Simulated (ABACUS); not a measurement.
**TiRu under changes of volume**

One of the cells (14.425 Å³/atom); the others are scaled copies at fixed shape and fractional positions:

```
Ru Ti
1.0
     3.06700    0.00000    0.00000
     0.00000    3.06700    0.00000
     0.00000    0.00000    3.06700
Ru Ti
1 1
Direct
  0.00000 0.00000 0.00000
  0.50000 0.50000 0.50000
```

* Program: ABACUS 3.10.1
* Functional: PBE
* Potentials or basis: PseudoDojo NC SR 0.4.1 PBE standard
* Cutoff: 1143 eV
* Density cutoff: 4572 eV
* Basis: plane waves
* k mesh: 9 × 9 × 9
* Occupations: fermi-dirac, width 0.05 eV
* Spin: no spin polarisation

```tsv
volume (Å³/atom)	energy over the lowest point (meV/atom)	pressure (GPa)
13.559	62.86	19.7
13.848	32.71	13.7
14.136	12.85	8.3
14.425	2.25	3.4
14.713	0.00	-0.9
15.002	5.25	-4.9
15.290	?	?
```

**Question.** What does the run at 15.290 Å³/atom give?

**Answer.** Energy over the lowest point 17.24 meV/atom; pressure -8.4 GPa.

Worked out: A Birch-Murnaghan fit of order 3 (a polynomial in V^(-2/3)) to the other rows has its minimum at 14.65 Å³/atom with B0 = V·E''(V) = 217 GPa and B' = 4.2. It gives 17.28 meV/atom at 15.290 Å³/atom, against the run's 17.24, and -dE/dV = -8.4 GPa, against -8.4.

Energies are extrapolated to zero smearing.

Cost: 7 timed runs behind this (PBE equation of state; inputs of 2 atoms) needed 6.1 to 8.2 s of wall time each (median 6.7 s), on 4 MPI ranks of Intel Xeon Platinum 8488C (Sapphire Rapids). Launch command: `OMP_NUM_THREADS=1 mpirun -np 4 abacus > log`. The hosts were shared with other jobs.
